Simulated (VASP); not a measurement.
# HfTe2: single point with PBE+D3(BJ)

HfTe2:

```
Hf Te
1.0
     3.88864    0.00000    0.00000
    -1.94432    3.36766    0.00000
     0.00000    0.00000    6.56880
Hf Te
1 2
Cartesian
  0.0000 0.0000 0.0000
  0.0000 2.2451 1.7918
  1.9443 1.1226 4.7770
```

The cell is a database's computed one.

| Quantity | Value |
| --- | --- |
| Program | VASP 6.6.1 |
| Task | single point |
| Functional | PBE |
| Dispersion | D3(BJ) |
| Potentials or basis | VASP PAW PBE potentials, release 64 (Hf_pv, Te) |
| Cutoff | 520 eV |
| k mesh | 12 × 12 × 6 |
| Occupations | gaussian, width 0.15 eV |
| Spin | no spin polarisation |

* Pressure: -0.2 GPa
* Largest force: 0.020 eV/Å
* Band gap on the k mesh: none (metal or under the smearing width)
* Dispersion energy per atom: -0.457 eV

Forces on the atoms (eV/Å):
```
Hf   0.000  0.000  0.000
Te   0.000  0.000 -0.020
Te   0.000  0.000  0.020
```

Levels at points of the mesh, in eV from the Fermi level:
```csv
k point,band 7,band 8,band 9,band 10,band 11,band 12,band 13,band 14,band 15,band 16
"(0.00, 0.00, 0.00)",-2.04,-2.04,0.31,0.57,0.57,0.69,1.01,1.01,3.76,3.76
"(0.50, 0.00, 0.00)",-3.54,-2.84,-2.78,-2.06,-1.38,0.01,2.65,2.76,3.32,4.83
"(0.00, 0.00, 0.50)",-2.83,-1.93,-1.93,0.20,0.20,0.98,0.98,1.46,4.48,4.48
"(0.50, 0.00, 0.50)",-4.44,-2.77,-2.41,-1.06,-0.75,-0.28,2.65,2.79,3.69,3.78
```

It took 110 s on 1 thread of Intel(R) Xeon(R) 6975P-C (Granite Rapids), on a shared host, peak memory 0.31 GiB.

The run has no spin-orbit coupling, so splittings on Hf, Te are missing.
